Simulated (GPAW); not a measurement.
Runs of GPAW 26.7.0 on I. The structure is orthorhombic, space group Cmce (No. 64). Conventional cell: a = 7.270 Å, b = 4.790 Å, c = 9.793 Å, α = 90.00°, β = 90.00°, γ = 90.00°. I (site symmetry m) is surrounded by 1 I at 2.68 Å. 

```csv
level,gap on the mesh (eV),pressure (GPa),relaxed volume (Å³/atom),largest force (eV/Å)
PBEsol+D3(BJ),0.75,0.0,35.95,0.01
PBEsol,0.81,0.0,(b),-
PBEsol+D3(BJ)+ATM,0.75,0.0,(a),0.01
PBEsol+D3,0.87,0.0,37.56,0.02
```

Alike in all rows: task relaxation of cell and atoms; potentials or basis PAW data sets generated in the run's folder for this functional, pw; no spin polarisation; cell relaxed; k mesh 5 × 5 × 2; cutoff (eV) 600; smearing fermi-dirac 0.05 eV.

Question: Estimate the missing entries.

Answer: (a) 36.26; (b) 40.02.

Caveats: the real-space grid changes only in steps as the cell moves; spin-orbit coupling is left out, which moves the levels of the heavy elements; an odd mesh through Γ misses points on the zone boundary, where band edges often lie; the volume moved by over 15 % at a fixed basis, so the end points are rough (some runs).

A k mesh can miss the band edges, and the runs leave out spin-orbit coupling on I.

Time and hardware: 4 timed runs behind this (inputs of 4 atoms) took 6.5 to 7 min of wall time each, on one thread of Intel Xeon 6975P-C (Granite Rapids). Among them: PBEsol cell relaxation, 6.5 min; PBEsol+D3 cell relaxation, 6.6 min; PBEsol+D3(BJ) cell relaxation, 6.9 min. This isn't a like-for-like benchmark. The hosts were shared with other jobs, which can slow a run.
